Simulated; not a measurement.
**InTe: from pressures at one cell to lattice constants**

```yaml
crystal:
  lattice:
    - [0.00000, 3.11983, 3.11983]
    - [3.11983, 0.00000, 3.11983]
    - [3.11983, 3.11983, 0.00000]
  atoms:
    - { symbol: In, position: [0.00000, 0.00000, 0.00000] }
    - { symbol: Te, position: [0.50000, 0.50000, 0.50000] }
```

The cell is the one relaxed in the Materials Project (mp-2597), not relaxed further here; entries there can be hypothetical.

No spin–orbit coupling, which matters for the heavy atoms here.

All-electron LAPW, scalar-relativistic.

The runs use a Γ-centred 9×9×9 k mesh, Fermi–Dirac smearing of 0.08 eV, basis error target 0.25 meV/atom, no spin polarisation.

With r²SCAN, a Birch–Murnaghan fit over five volumes gives V0 = 30.34 Å³/atom, B0 = 45.9 GPa and B0′ = 5.02. At the listed cell (30.37 Å³/atom) the functionals give these pressures:

```csv
functional,P (GPa)
r²SCAN,-0.04
LDA,-2.90
PBEsol,-1.57
PBE,1.11
```

(1) Taking the stiffness at this cell, B = B0 + B0′P = 45.7 GPa, to hold for all functionals, estimate each one's zero-pressure volume for this shape.

(2) A second PBEsol run at V/V(cell) = 1.04 gives -2.97 GPa. Use both PBEsol points to improve its estimate.

(3) A second PBE run at V/V(cell) = 1.04 gives -0.48 GPa. Use both PBE points to improve its estimate.

Answers

(1) Murnaghan's form from the cell, V0 = V (1 − B0′P/B)^(−1/B0′), gives LDA 28.74, PBEsol 29.42, PBE 31.17 Å³/atom, against 30.34 for r²SCAN; in length, LDA -1.8 %, PBEsol -1.0 %, PBE +0.9 % from r²SCAN. Each functional's own stiffness differs, by 20 to 30 % at times, and the shifts of volume are uncertain by as much.

(2) The mean modulus over that step is −ΔP/Δln V = 36 GPa. A Murnaghan curve with the same B0′ through both points has B0 = 47 GPa and V0 = 29.29 Å³/atom, which replaces the first estimate of 29.42.

(3) The mean modulus over that step is −ΔP/Δln V = 41 GPa. A Murnaghan curve with the same B0′ through both points has B0 = 39 GPa and V0 = 31.18 Å³/atom, which confirms the first estimate of 31.17.

Timing: 10 timed runs behind this (inputs of 2 atoms) took 9.2 to 33 s of wall time each (median 18 s), on one thread (processor not recorded). The program was a development build.
